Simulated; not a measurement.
**LaMg: elastic constants from stress and strain**

```
CELL_PARAMETERS angstrom
3.96500 0.00000 0.00000
0.00000 3.96500 0.00000
0.00000 0.00000 3.96500
ATOMIC_POSITIONS crystal
La 0.50000 0.50000 0.50000
Mg 0.00000 0.00000 0.00000
```

Atom numbers follow the list: La1, Mg2.

The cell is COD entry 9008820, as deposited and not checked against the literature; nothing was relaxed.

No spin–orbit coupling, which matters for the heavy atoms here.

Theory: DFT, PBE, all-electron LAPW, scalar-relativistic.

Sampling and basis: a Γ-centred 10×10×10 k mesh, Fermi–Dirac smearing of 0.08 eV, basis error target 0.25 meV/atom, no spin polarisation.

The unstrained cell is at 0.07 GPa. Large strains and very small stresses are left out. Each strain is applied once, with fractional coordinates held (clamped ions), and σ below is the change of stress, positive in tension. One finite strain gives stress–strain coefficients at this pressure with an error of the order of the strain times third-order constants, a few per cent for each per cent of strain. In a metal the k mesh adds noise of tens of per cent to soft shears.

(1) With z strained by -1.5 % at fixed volume, the run gives σzz − σxx = -0.42 GPa and εzz − εxx = -0.0226. Which stiffness follows?

(2) Scaling the volume by 0.9800 and 1.0200 gives 0.79 GPa and -0.58 GPa. Combine this with the best C11 − C12 to estimate C11 and C12.

Answers

(1) C11 − C12 = (σzz − σxx)/(εzz − εxx) = 19 GPa.

(2) B = −ΔP/Δln V = 34.1 GPa = (C11 + 2 C12)/3; with C11 − C12 = 18.6 GPa, C11 = B + (2/3)(C11 − C12) = 46 GPa and C12 = B − (C11 − C12)/3 = 28 GPa.

Time and hardware: 4 timed runs behind this (inputs of 2 atoms) needed 7.4 to 16 s of wall time each, on one thread of AMD EPYC 7B13 (Zen 3) or AMD EPYC 9R45 (Zen 5). Launch command: `dft run input.yaml --threads 1 --pin off --max-ram 2048MiB --backend cpu --events-out ev --progress --plain --runs-dir out`. The hosts were shared with other jobs. The program was a development build.
